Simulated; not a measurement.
## CeI₄O₁₂: gradients before and after relaxing the atoms

Start: an entry of the Crystallography Open Database (COD).

```cif
data_CeI4O12
_symmetry_space_group_name_H-M 'P4_2/n:1'
_symmetry_Int_Tables_number 86
_cell_length_a 9.9000
_cell_length_b 9.9000
_cell_length_c 5.3200
_cell_angle_alpha 90.000
_cell_angle_beta 90.000
_cell_angle_gamma 90.000
loop_
_atom_site_label
_atom_site_type_symbol
_atom_site_symmetry_multiplicity
_atom_site_Wyckoff_symbol
_atom_site_fract_x
_atom_site_fract_y
_atom_site_fract_z
Ce Ce 2 b 0.0000 0.0000 0.5000
I I 8 g 0.2760 0.9980 0.0400
O11 O 8 g 0.2000 0.9400 0.3140
O19 O 8 g 0.1700 0.9200 0.7910
O27 O 8 g 0.4100 0.8750 0.0250
```

One atom of each set is listed.

All values are calculated (DFT, PBE, plane waves and PAW, scalar-relativistic, 420 eV cutoff, Γ-centred 2×2×4 k-points, Fermi–Dirac smearing 0.02 eV), not measured.

The largest force at the start is 4.5 eV/Å. Relaxing the ions at fixed cell moves them by 0.288 Å at most (atom 17, O) and 0.193 Å rms.

```tsv
site	moved (Å)	first shell before	first shell after	V_zz before (10²¹ V/m²)	η before
Ce	0.000	8 O at 2.29–2.42 Å	8 O at 2.36–2.37 Å	8.30	0.00
I	0.033	3 O at 1.74–1.86 Å	3 O at 1.82–1.87 Å	-53.5	0.29
O11	0.288	1 I at 1.74 Å, 1 Ce at 2.29 Å, angle 131°	1 I at 1.84 Å	11.79	0.17
O19	0.196	1 I at 1.86 Å	1 I at 1.87 Å	12.82	0.03
O27	0.192	1 I at 1.80 Å	1 I at 1.82 Å	13.91	0.28
```

Question: How do the gradients change?

Answer: 

| site | V_zz after | η after | change of V_zz |
| --- | --- | --- | --- |
| Ce | -5.17 | 0.00 | -13.47 |
| I | -50.6 | 0.28 | +2.95 |
| O11 | 14.54 | 0.18 | +2.75 |
| O19 | 13.56 | 0.18 | +0.74 |
| O27 | 13.69 | 0.47 | -0.22 |

The largest change of V_zz is on Ce, from 8.30 to -5.17. In per cent, |V_zz| changes by -6 on I, -2 to +23 on O (all sites that start above 0.5, bar those whose gradient vanishes or changes sign or whose main axis turns by over 40°). Where |V_zz| stays above 0.1, η moves most on O27, from 0.28 to 0.47. V_zz changes sign on Ce (same axis). Forces this large mark an entry whose positions are poorly determined or wrongly transcribed.

Without spin–orbit coupling the gradients at and beside Ce and I can be off by some per cent, at some sites by more.
Before: The database positions are far from the calculated equilibrium, so these values describe the entry as written and may be far from the real compound's.
After: The database positions were far from equilibrium, so the relaxed structure may not be the compound's real one.

Of two timed runs behind this (inputs of 34 atoms), the shorter needed 2.5 min of wall time and the longer 12 min, on one thread of Arm Neoverse V2. Launch command: `dft run input.yaml --threads 1 --pin off --max-ram 3072MiB --backend cpu --events-out ev --progress --plain --runs-dir out`. The hosts were shared, so the times are rough. The program was a development build.
